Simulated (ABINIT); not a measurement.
# MgZnO2 (R-3m) in ABINIT: band structure with TB-mBJ

Aim: the band structure of MgZnO2 with TB-mBJ.

Program: ABINIT 10.8.3 (patched build). These are calculated values, not measurements. Logs are shortened: lines on timing, memory, paths and dates and some standing lists are left out, and cuts for length are marked. The log counts tension as positive stress, the text compression.

### 1 Starting point

Symmetry: R-3m, No. 166, trigonal system. The conventional cell has a = 3.044 Å, b = 3.044 Å, c = 14.839 Å, α = 90.00°, β = 90.00°, γ = 120.00°. Zn (site symmetry -3m) is surrounded by 6 O at 2.17 Å. Around Mg (site symmetry -3m) lie 6 O at 2.12 Å. O (site symmetry 3m) is surrounded by 3 Mg at 2.12 Å and 3 Zn at 2.17 Å.

The cell comes from a database or a generator and needn't be the stable form of this composition.

### 2 Band structure, TB-mBJ

run.abi reads:

```
# Datasets: ground state, then fixed potential
ndtset 2

# Pseudopotentials
pp_dirpath "./"
pseudos "Zn.LDA_PW-JTH.xml, Mg.LDA_PW-JTH.xml, O.LDA_PW-JTH.xml"

# Structure
acell 3*1.0 Angstrom
rprim
     1.5218139929     0.8786197184     4.9464700837
    -1.5218139929     0.8786197184     4.9464700837
     0.0000000000    -1.7572394369     4.9464700837
ntypat 3
znucl 30 12 8
natom 4
typat 1 2 3 3
xred
     0.5000000000     0.5000000000     0.5000000000
     0.0000000000     0.0000000000     0.0000000000
     0.7470870000     0.7470870000     0.7470870000
     0.2529130000     0.2529130000     0.2529130000

# Plane-wave basis
ecut 761.918815 eV
pawecutdg 50.0

# Exchange and correlation
ixc -208012
usekden 1
pawxcdev 0

# Bands and occupations
occopt 3
tsmear 0.00183747

# SCF cycle
nstep 100
diemix 0.3
optforces 0
optstress 0

# Output
iomode 3
prtwf 0
prteig 0
prtebands 0
enunit 1
prtden1 1
prtkden1 1

# Dataset 1
kptopt1 1
ngkpt1 6 6 6
nshiftk1 1
shiftk1 0.0 0.0 0.0
nband1 21
tolvrs1 1.0e-7

# Dataset 2: bands along G-L-B1
iscf2 -2
getden2 1
getkden2 1
nband2 27
nbdbuf2 4
tolwfr2 1.0e-11
kptopt2 -2
ndivsm2 5
prteig2 1
kptbounds2
     0.0000000000     0.0000000000     0.0000000000
     0.5000000000     0.0000000000     0.0000000000
     0.5000000000     0.1877005693    -0.1877005693
```

Potentials or basis: JTH PAW LDA v2.0.

Started as:

```bash
> abinit run.abi > log 2>&1
```

run.abo:

```text
.Version 10.8.3 of ABINIT
 DATASET    1 : space group R-3 m (#166); Bravais hR (rhombohedral)
================================================================================
 Values of the parameters that define the memory need for DATASET  1.
     intxc =       0    ionmov =       0      iscf =       7    lmnmax =      18
     lnmax =       6     mgfft =      48  mpssoang =       3    mqgrid =    3001
     natom =       4  nloc_mem =       2    nspden =       1   nspinor =       1
    nsppol =       1      nsym =      12    n1xccc =       1    ntypat =       3
    occopt =       3   xclevel =       2
       mpw =        1909          nfft =      110592          nkpt =          32
 PAW method is used; the additional fine FFT grid is defined by:
   mgfftf=        64    nfftf =    262144
================================================================================
================================================================================

 DATASET    2 : space group R-3 m (#166); Bravais hR (rhombohedral)
================================================================================
 Values of the parameters that define the memory need for DATASET  2.
     intxc =       0    ionmov =       0      iscf =      -2    lmnmax =      18
     lnmax =       6     mgfft =      48  mpssoang =       3    mqgrid =    3001
     natom =       4  nloc_mem =       2    nspden =       1   nspinor =       1
    nsppol =       1      nsym =      12    n1xccc =       1    ntypat =       3
    occopt =       3   xclevel =       2
       mpw =        1902          nfft =      110592          nkpt =          14
 PAW method is used; the additional fine FFT grid is defined by:
   mgfftf=        64    nfftf =    262144
================================================================================
================================================================================

--------------------------------------------------------------------------------
------------- Echo of variables that govern the present computation ------------
--------------------------------------------------------------------------------
 -outvars: echo values of preprocessed input variables --------
            acell      1.8897261259E+00  1.8897261259E+00  1.8897261259E+00 Bohr
              amu      6.53900000E+01  2.43050000E+01  1.59994000E+01
           diemix      3.00000000E-01
             ecut      2.80000000E+01 Hartree
           enunit           1
           getden1          0
           getden2          1
          getkden1          0
          getkden2          1
             iscf1          7
             iscf2         -2
              ixc     -208012
           jdtset        1    2
           kptopt1          1
           kptopt2         -2
         kptrlatt        6    0    0      0    6    0      0    0    6
          kptrlen1     3.45097399E+01
          kptrlen2     3.00000000E+01
            natom           4
            nband1         21
            nband2         27
           nbdbuf1          0
           nbdbuf2          4
           ndtset           2
           ndivsm1          0
           ndivsm2          5
            ngfft          48      48      48
          ngfftdg          64      64      64
             nkpt1         32
             nkpt2         14
            nstep         100
             nsym          12
           ntypat           3
           occopt           3
        optforces           0
        optstress           0
        pawecutdg      5.00000000E+01 Hartree
         pawxcdev           0
        prtebands           0
           prteig1          0
           prteig2          1
          prtkden           1
            prtwf           0
            rprim      1.5218139929E+00  8.7861971840E-01  4.9464700837E+00
                      -1.5218139929E+00  8.7861971840E-01  4.9464700837E+00
                       0.0000000000E+00 -1.7572394369E+00  4.9464700837E+00
           shiftk1     0.00000000E+00  0.00000000E+00  0.00000000E+00
           shiftk2     5.00000000E-01  5.00000000E-01  5.00000000E-01
          spgroup         166
           tolvrs1     1.00000000E-07
           tolvrs2     0.00000000E+00
           tolwfr1     0.00000000E+00
           tolwfr2     1.00000000E-11
           tsmear      1.83747000E-03 Hartree
[... 423 lines left out ...]
  2.96E-12  3.92E-12  3.27E-12  8.49E-12  2.56E-12  6.93E-12  6.20E-12  6.74E-12
  7.41E-12  5.15E-12  6.62E-12  6.82E-12  2.65E-12  7.67E-12  7.62E-12  9.11E-12
  6.13E-12  9.96E-12  5.69E-12  5.39E-12  5.18E-12  2.01E-12  9.11E-12  7.73E-13
  2.03E-12  8.73E-11  5.30E-08
 -2.5135E+00 -1.1881E+00 -1.1880E+00 -1.1879E+00 -3.6548E-01 -3.6511E-01
  1.2252E-01  1.2674E-01  1.3206E-01  1.3627E-01  1.5204E-01  1.7978E-01
  1.8279E-01  2.0675E-01  2.0790E-01  2.5848E-01  2.6481E-01  6.3943E-01
  6.9549E-01  6.9560E-01  7.7376E-01  7.9715E-01  8.0591E-01  9.2270E-01
  9.5750E-01  1.0412E+00  1.0711E+00

Result for kinetic energy density :

--------------------------------------------------------------------------------
 Total kinetic energy density [Ha/Bohr^3]
)     Maximum=    2.4920E+00  at reduced coord.    0.7500    0.7500    0.7500
)     Minimum=    4.7254E-03  at reduced coord.    0.3750    0.3750    0.3750
   Integrated=    2.5675E+01
--------------------------------------------------------------------------------

--- !ResultsGS
iteration_state: {dtset: 2, }
comment   : Summary of ground state results
lattice_vectors:
- [  2.8758117,   1.6603506,   9.3474737, ]
- [ -2.8758117,   1.6603506,   9.3474737, ]
- [  0.0000000,  -3.3207013,   9.3474737, ]
lattice_lengths: [   9.91979,    9.91979,    9.91979, ]
lattice_angles: [ 33.705,  33.705,  33.705, ] # degrees, (23, 13, 12)
lattice_volume:   2.6779703E+02
convergence: {deltae:  0.000E+00, res2:  0.000E+00, residm:  9.960E-12, diffor:  0.000E+00, }
etotal    :  -1.31005320E+02
entropy   :   0.00000000E+00
fermie    :   3.96721897E-01
cartesian_stress_tensor: null
pressure_GPa: null
xred      :
- [  5.0000E-01,   5.0000E-01,   5.0000E-01, Zn]
- [  0.0000E+00,   0.0000E+00,   0.0000E+00, Mg]
- [  7.4709E-01,   7.4709E-01,   7.4709E-01,  O]
- [  2.5291E-01,   2.5291E-01,   2.5291E-01,  O]
cartesian_forces: null
force_length_stats: {min: null, max: null, mean: null, }
...

 Integrated electronic density in atomic spheres:
 ------------------------------------------------
 Atom  Sphere_radius  Integrated_density
    1        2.30770         10.54707019
    2        1.90158          8.19889720
    3        1.41465          4.69755725
    4        1.41465          4.69755725

================================================================================

 ----iterations are completed or convergence reached----

 Mean square residual over all n,k,spin=   51.030E-13; max=  99.598E-13
 reduced coordinates (array xred) for    4 atoms
       0.500000000000      0.500000000000      0.500000000000
       0.000000000000      0.000000000000      0.000000000000
       0.747087000000      0.747087000000      0.747087000000
       0.252913000000      0.252913000000      0.252913000000

 cartesian coordinates (angstrom) at end:
    1      0.00000000000000    -0.00000000005000     7.41970512555000
    2      0.00000000000000     0.00000000000000     0.00000000000000
    3     -0.00000000000000    -0.00000000007471    11.08633048626355
    4      0.00000000000000    -0.00000000002529     3.75307976483645
 length scales=  1.889726125908  1.889726125908  1.889726125908 bohr
              =  1.000000000000  1.000000000000  1.000000000000 angstroms
 Eigenvalues (   eV  ) for nkpt=  14  k points:
 kpt#   1, nband= 27, wtk=  1.00000, kpt=  0.0000  0.0000  0.0000 (reduced coord)
 -68.39860  -32.33657  -32.30004  -32.30004  -10.99761  -10.05803    2.56796    3.65497
   3.65497    4.44507    4.44507    4.92962    7.06127    7.06127    7.08237    7.50726
   7.50726   12.06296   16.32068   21.05380   24.13515   24.13515   26.11463   26.11463
  26.23334   28.96518   30.20102
 kpt#   2, nband= 27, wtk=  1.00000, kpt=  0.0625  0.0000  0.0000 (reduced coord)
 -68.39850  -32.33625  -32.30156  -32.30038  -10.96873  -10.05050    2.62058    3.64460
   3.66405    4.42795    4.43684    4.92451    6.85625    6.98768    7.04350    7.48799
   7.50395   12.29173   16.50772   21.01324   23.70623   24.19771   25.46848   26.16245
  26.27064   29.74109   30.46376
 kpt#   3, nband= 27, wtk=  1.00000, kpt=  0.1250  0.0000  0.0000 (reduced coord)
 -68.39821  -32.33533  -32.30592  -32.30135  -10.88513  -10.02928    2.76958    3.62055
   3.68710    4.36582    4.41819    4.90621    6.41250    6.69634    6.98592    7.43919
   7.47343   12.88052   17.02046   20.89481   22.77886   24.35632   24.37392   26.29726
  26.30151   28.86559   31.09541
 kpt#   4, nband= 27, wtk=  1.00000, kpt=  0.1875  0.0000  0.0000 (reduced coord)
 -68.39777  -32.33396  -32.31243  -32.30280  -10.75581   -9.99818    2.98112    3.61210
[... 39 lines left out ...]
 -68.39568  -32.33392  -32.32726  -32.31964   -9.96847   -9.94459    3.26906    3.31069
   3.71031    4.10230    4.19386    4.68134    5.07598    5.40317    5.76027    7.00527
   7.11909   17.43664   18.66412   20.22543   20.74448   21.06665   22.11954   24.77770
  25.19630   29.89512   30.68822
 kpt#  13, nband= 27, wtk=  1.00000, kpt=  0.5000  0.1502 -0.1502 (reduced coord)
 -68.39560  -32.32964  -32.32706  -32.32533   -9.94277   -9.93507    3.29041    3.43587
   3.69222    3.96671    4.00329    4.85315    4.99366    5.41324    5.67949    7.01310
   7.17177   17.56227   18.87084   19.37230   20.91257   21.42742   22.10830   24.75013
  25.58604   29.28052   30.00663
 kpt#  14, nband= 27, wtk=  1.00000, kpt=  0.5000  0.1877 -0.1877 (reduced coord)
 -68.39561  -32.32994  -32.32714  -32.32483   -9.94520   -9.93522    3.33393    3.44870
   3.59363    3.70822    4.13710    4.89217    4.97400    5.62586    5.65722    7.03372
   7.20593   17.39991   18.92512   18.92827   21.05516   21.69155   21.92993   25.10789
  26.05487   28.33200   29.14531

== END DATASET(S) ==============================================================
================================================================================

 -outvars: echo values of variables after computation  --------
            acell      1.8897261259E+00  1.8897261259E+00  1.8897261259E+00 Bohr
           etotal1    -1.3100531964E+02
            fcart1     9.9999999999E+99  9.9999999999E+99  9.9999999999E+99
                       9.9999999999E+99  9.9999999999E+99  9.9999999999E+99
                       9.9999999999E+99  9.9999999999E+99  9.9999999999E+99
                       9.9999999999E+99  9.9999999999E+99  9.9999999999E+99
            rprim      1.5218139929E+00  8.7861971840E-01  4.9464700837E+00
                      -1.5218139929E+00  8.7861971840E-01  4.9464700837E+00
                       0.0000000000E+00 -1.7572394369E+00  4.9464700837E+00
           strten1     9.9999999999E+99  9.9999999999E+99  9.9999999999E+99
                       9.9999999999E+99  9.9999999999E+99  9.9999999999E+99
           xangst      0.0000000000E+00 -4.9999941975E-11  7.4197051256E+00
                       0.0000000000E+00  0.0000000000E+00  0.0000000000E+00
                      -2.7538611926E-16 -7.4708558956E-11  1.1086330486E+01
                       2.1953179138E-17 -2.5291267357E-11  3.7530797648E+00
             xred      5.0000000000E-01  5.0000000000E-01  5.0000000000E-01
                       0.0000000000E+00  0.0000000000E+00  0.0000000000E+00
                       7.4708700000E-01  7.4708700000E-01  7.4708700000E-01
                       2.5291300000E-01  2.5291300000E-01  2.5291300000E-01
 Calculation completed.
```

Wall time 23 min (1 thread of Arm Neoverse V2, shared host); peak memory 0.25 GiB.

Results:

| Item | Value |
| --- | --- |
| Band gap on the k mesh | 4.29 eV, indirect (least direct gap 4.56 eV) |
| Band gap along the path | 4.56 eV, direct |
| Valence electrons inside the program's atomic spheres | Zn 10.55; Mg 8.20; O 4.70 |

Levels at the corners of the path, in eV from the valence-band top:
```tsv
point	band 13	band 14	band 15	band 16	band 17	band 18	band 19	band 20	band 21	band 22
Γ	-0.45	-0.45	-0.42	0.00	0.00	4.56	8.81	13.55	16.63	16.63
L	-2.16	-2.04	-1.29	-0.64	-0.24	9.37	10.27	12.82	13.13	14.21
B1	-2.53	-1.88	-1.85	-0.47	-0.30	9.89	11.42	11.42	13.55	14.18
```

Caveat: the constant c of TB-mBJ comes from the pseudo density here, which moves gaps by up to 0.3 eV between sets of potentials; the PAW data sets were made with another functional, which shifts forces and pressure a little.
